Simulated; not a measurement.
# I under changes of volume

One of the cells (42.631 Å³/atom); the others are scaled copies at fixed shape and fractional positions:

```
I
1.0
     3.63503   -2.39502    0.00000
     3.63503    2.39502    0.00000
     0.00000    0.00000    9.79344
I
4
Cartesian
  3.6350 -0.7152 3.7646
  3.6350 1.6799 1.1321
  3.6350 0.7152 6.0288
  3.6350 -1.6799 8.6613
```

```yaml
Program: an electronic-structure code
Functional: r2SCAN
Potentials_or_basis: all-electron LAPW, scalar-relativistic
Cutoff: 253 eV (chosen from the basis error)
Basis_error_allowed: 0.002 eV/atom
k_mesh: 7 × 7 × 3
Occupations: fermi-dirac, width 0.05 eV
Spin: no spin polarisation
```

```csv
volume (Å³/atom),energy over the lowest point (meV/atom),pressure (GPa),gap on the mesh (eV),largest force (eV/Å)
40.073,42.64,3.3,1.74,1.237
40.926,?,?,?,?
41.778,15.46,1.9,1.65,0.820
42.631,7.30,1.2,1.60,0.635
43.483,2.25,0.7,1.55,0.464
44.336,0.00,0.2,1.51,0.308
45.189,0.23,-0.2,1.46,0.169
```

Task: What does the run at 40.926 Å³/atom give?

Result: Energy over the lowest point 27.10 meV/atom; pressure 2.5 GPa; gap on the mesh 1.70 eV; largest force 1.020 eV/Å.

Worked out: A Birch-Murnaghan fit of order 3 (a polynomial in V^(-2/3)) to the other rows has its minimum at 44.67 Å³/atom with B0 = V·E''(V) = 23 GPa and B' = 4.8 at fixed shape and positions, which overstates the stiffness. It gives 27.09 meV/atom at 40.926 Å³/atom, against the run's 27.10, and -dE/dV = 2.5 GPa, against 2.5. A straight line through the other rows of the gap, of slope -2.33 eV per unit of ln V, gives 1.69 eV, against the run's 1.70.

Energies are extrapolated to zero smearing.

Caveats: spin-orbit coupling is left out, which moves the levels of the heavy elements; an odd mesh through Γ misses points on the zone boundary, where band edges often lie; forces of over 1 eV/Å show positions far from the minimum, so gaps and moduli don't describe the material at rest (some runs).

Cost: 7 timed runs behind this (r2SCAN single point; inputs of 4 atoms) needed 26 to 30 s of wall time each (median 28 s), on 2 threads of Arm Neoverse V2. Launch command: `dft run input.yaml --threads 2 --pin off --max-ram 8192MiB --backend cpu --events-out ev --progress --plain --runs-dir out`. The hosts were shared with other jobs. The program was a development build.
